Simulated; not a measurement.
# LiHg: frozen-core PAW against all-electron methods

```
CELL_PARAMETERS angstrom
3.28700 0.00000 0.00000
0.00000 3.28700 0.00000
0.00000 0.00000 3.28700
ATOMIC_POSITIONS crystal
Li 0.00000 0.00000 0.00000
Hg 0.50000 0.50000 0.50000
```

Atom numbers follow the list: Li1, Hg2.

The cell is COD entry 9008816, as deposited and not checked against the literature; nothing was relaxed.

Spin–orbit coupling is left out, though it moves levels of the heavy atoms by tenths of an eV or more.

All numbers are computed: DFT, PBEsol, PAW with the program's default frozen-core files, scalar-relativistic; DFT, PBEsol, all-electron PAW with datasets made for the crystal, scalar-relativistic; DFT, PBEsol, all-electron LAPW, scalar-relativistic.

For PAW: a Γ-centred 12×12×12 k mesh, Fermi–Dirac smearing of 0.05 eV, cutoff 420 eV, no spin polarisation; the PAW files were made with PBE, and the program remakes their frozen cores for this functional. The crystal-made all-electron datasets (AE datasets) take a cutoff of 260 eV at this cell. LAPW targets a basis error of 0.25 meV/atom. The runs share mesh, smearing and spin set-up. Plane-wave (PAW) pressures include the program's estimate of the Pulay term.

Stress and pressure are positive in compression.

Levels count from the Fermi level.

```json
{"quantity": "pressure (GPa)", "PAW": "-1.01", "AE datasets": "-1.02", "LAPW": "-1.02"}
{"quantity": "highest filled level at M (eV)", "PAW": "-1.095", "AE datasets": "-1.095", "LAPW": "-1.095"}
{"quantity": "lowest empty level at M (eV)", "PAW": "5.370", "AE datasets": "5.368", "LAPW": "5.368"}
{"quantity": "highest filled level at X (eV)", "PAW": "-2.516", "AE datasets": "-2.516", "LAPW": "-2.516"}
{"quantity": "lowest empty level at X (eV)", "PAW": "9.291", "AE datasets": "9.291", "LAPW": "9.291"}
{"quantity": "highest filled level at R (eV)", "PAW": "-6.264", "AE datasets": "-6.264", "LAPW": "-6.264"}
{"quantity": "lowest empty level at R (eV)", "PAW": "1.064", "AE datasets": "1.064", "LAPW": "1.064"}
```

PAW's pressure differs from the LAPW value by about 0.01 GPa or less.

Run times: 3 timed runs behind this (inputs of 2 atoms) needed 6.2 to 11 s of wall time each, on one thread of Intel Xeon 6975P-C (Granite Rapids). Launch command: `dft run input.yaml --threads 1 --pin off --max-ram 3072MiB --backend cpu --events-out ev --progress --plain --runs-dir out`. The hosts were shared, so the times are rough. The program was a development build.
